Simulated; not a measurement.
SnS:

```xyz
4
Lattice="2.0740 -5.7400 0.0000 2.0740 5.7400 0.0000 0.0000 0.0000 4.1770" Properties=species:S:1:pos:R:3 pbc="T T T"
Sn    2.0740    4.3624    3.1327
Sn    2.0740   -4.3624    1.0442
S     2.0740    1.7335    3.1327
S     2.0740   -1.7335    1.0442
```

Measurements of this composition are mostly on another form, of space group No. 62.

- Program: an electronic-structure code
- Task: relaxation of cell and atoms
- Functional: rPW86-PBE
- Potentials or basis: built-in PAW
- Cutoff: 420 eV (not typed: the program's choice for these potentials)
- k mesh: 7 × 7 × 7
- Occupations: fermi-dirac, width 0.05 eV
- Spin: no spin polarisation

At the start: volume 24.86 Å³/atom.

Where does the relaxation end?

It ends after 7 steps and the volume is 27.53 Å³/atom (+10.7 %); space group Cmcm (No. 63, to 0.05 Å).

Step by step:
```tsv
step	energy change (eV)	largest force (eV/Å)	volume (Å³)
1	0.0000	0.3419	99.45
2	-0.0966	0.1547	107.39
3	-0.1100	0.0209	108.72
4	-0.1134	0.0096	109.34
5	-0.1139	0.0081	109.65
6	-0.1141	0.0030	110.12
7	-0.1159	0.0047	110.12
```

Final structure:
```xyz
4
Lattice="2.1032 -6.2059 0.0000 2.1032 6.2059 0.0000 0.0000 0.0000 4.2183" Properties=species:S:1:pos:R:3 pbc="T T T"
Sn    2.1032    4.5428    3.1637
Sn    2.1032   -4.5428    1.0546
S     2.1032    1.9230    3.1637
S     2.1032   -1.9230    1.0546
```

Caveat: the plane-wave basis is chosen anew once the cell has moved, so the energies of steps on either side of that aren't comparable; the volume moved by +11 % from the deposited cell, more than functionals usually miss; the PAW data sets come from PBE, with cores solved anew for the run's functional, which leaves a small shift of forces and pressure.

Timing: the rPW86-PBE cell relaxation behind this (4 atoms in its input) took 33 s of wall time on 2 threads of Arm Neoverse V1, with a peak memory of 0.45 GiB. The command was `dft run input.yaml --threads 2 --pin off --max-ram 5120MiB --backend cpu --events-out ev --progress --plain --runs-dir out`. The host was shared, so the time is rough. The program was a development build.
